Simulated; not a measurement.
Nb: the effect of functional

The system is Nb.

```
Nb
1.0
     0.00000    2.08642    2.08642
     2.08642    0.00000    2.08642
     2.08642    2.08642    0.00000
Nb
1
Direct
  0.00000 0.00000 0.00000
```

This isn't the form of Nb at room conditions, which is bcc.

The cell isn't the ideal one: volume scaled by 0.96.

Alike in all runs:

* Program: an electronic-structure code
* Task: single point
* Potentials or basis: all-electron LAPW, scalar-relativistic
* Cutoff: 206 eV (chosen from the basis error)
* Basis error allowed: 0.001 eV/atom
* k mesh: 11 × 11 × 11
* Occupations: fermi-dirac, width 0.05 eV
* Spin: no spin polarisation

| functional | pressure (GPa) |
| --- | --- |
| LDA | ? |
| PBEsol | -0.8 |
| r2SCAN | 4.4 |

Q: What does the run with functional LDA give?

A: Pressure -4.7 GPa.

Runs at the PBE level aren't shown here.

Wall times: LDA single point, 3.9 s; PBEsol single point, 4 s; r2SCAN single point, 5.3 s. They ran on one thread of Arm Neoverse V1. This isn't a like-for-like benchmark. The hosts were shared, so the times are rough. The program was a development build.
